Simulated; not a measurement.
Ga2Se3 under strain: Field gradients at the nuclei

The cell is an entry of the Crystallography Open Database (COD), relaxed with PBE at fixed cell and then changed (z stretched by 1 %, ions relaxed).

```
CELL_PARAMETERS angstrom
3.33000 -5.82500 0.00000
3.33000 5.82500 0.00000
-2.07131 0.00000 6.39301
ATOMIC_POSITIONS crystal
Ga 0.21849 0.72218 0.99456
Ga 0.72218 0.21849 0.49456
Ga 0.58538 0.41421 0.99799
Ga 0.41421 0.58538 0.49799
Se 0.62420 0.09729 0.10754
Se 0.09729 0.62420 0.60754
Se 0.25046 0.40684 0.11354
Se 0.40684 0.25046 0.61354
Se 0.95089 0.78965 0.13877
Se 0.78965 0.95089 0.63877
```

Atoms are numbered from 1 in the order listed; like atoms form one site, named after its first atom.

Method: Kohn–Sham DFT, PBE, plane waves and PAW, scalar-relativistic, 420 eV cutoff, Γ-centred 8×8×7 k-points, Fermi–Dirac smearing 0.02 eV.

C_Q = eQV_zz/h, which is 24.18 MHz for Q = 1 b and V_zz = 10²¹ V/m²; η = (V_xx − V_yy)/V_zz.

69Ga: I = 3/2, Q = 171.0 mb. Q values from Pyykkö, Mol. Phys. 116, 1328 (2018).

| site | atoms (order as listed) | first shell | V_zz (10²¹ V/m²) | η | C_Q (MHz) |
| --- | --- | --- | --- | --- | --- |
| Ga1 | 1, 2 | 4 Se at 2.36–2.48 Å | -4.47 | 0.33 | -18.5 |
| Ga3 | 3, 4 | 4 Se at 2.36–2.48 Å | -5.06 | 0.17 | -20.9 |
| Se5 | 5, 6 | 3 Ga at 2.47–2.48 Å | -17.90 | 0.09 | – |
| Se7 | 7, 8 | 3 Ga at 2.47–2.48 Å | -16.50 | 0.05 | – |
| Se9 | 9, 10 | 2 Ga at 2.36 Å, angle 102° | -33.7 | 0.37 | – |

At Ga1 and Ga3 V_zz points along its shortest bond, to Se (within 4°) in each case. At Se5 and Se7 V_zz stands upright on the plane through its three neighbours (within 5°) in each case. At Se9 V_zz stands upright on the plane of its two bonds (within 1°).

Se has no stable isotope with a ground-state quadrupole moment in the table, so no C_Q is given.

The relaxation (3 steps) took 100 s of wall time (6.4 min of CPU time) and 2.5 GiB at its peak, on 4 threads of AMD EPYC 9R14 (Zen 4) (x86_64; 16 cores open to the job, memory cap 8.0 GiB, no GPU), a shared host with a load of 0.2 a core.
